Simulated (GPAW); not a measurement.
Runs of GPAW 26.7.0 on LiF. Symmetry: Pm-3m, No. 221, cubic system. Conventional cell: a = 2.560 Å, b = 2.560 Å, c = 2.560 Å, α = 90.00°, β = 90.00°, γ = 90.00°. F (site symmetry m-3m) is surrounded by 8 Li at 2.22 Å. Around Li (site symmetry m-3m) lie 8 F at 2.22 Å. Measurements of this composition are mostly on another form, of space group No. 225.

| task | level | cell | smearing | optimizer | fmax | max steps | convergence | band path | gap on the mesh (eV) | pressure (GPa) |
| --- | --- | --- | --- | --- | --- | --- | --- | --- | --- | --- |
| single point | LDA | as given | gaussian 0.05 eV | - | - | - | - | - | 7.27 | -8.2 |
| relaxation of cell and atoms | LDA | relaxed | gaussian 0.1 eV | FIRE | 0.02 eV/Å | 60 | density=1e-05 forces=0.0001 | - | 8.26 | 0.1 |
| single point | RPBE | as given | gaussian 0.1 eV | - | - | - | - | - | 7.69 | (b) |
| band structure | RPBE+D3(BJ) | as given | gaussian 0.1 eV | - | - | - | - | GXMGRX,MR | 7.69 | (a) |

Alike in all rows: potentials or basis the program's PAW data sets (release 1.2.1) made for this functional, pw; no spin polarisation; k mesh 10 × 10 × 10; cutoff (eV) 800.

Q: Fill in the values left out.

A: (a) -12.2; (b) 2.3.

Caveats: the real-space grid changes only in steps as the cell moves (some runs).

A k mesh can miss the band edges.

Runs at the PBE level aren't shown here.

Wall-clock times with 2 atoms in the input: LDA single point, 11 s; RPBE single point, 13 s; RPBE+D3(BJ) band structure, 25 s; LDA cell relaxation, 67 s. They ran on one thread of Arm Neoverse V1. This isn't a like-for-like benchmark. The hosts were shared with other jobs, which can slow a run.
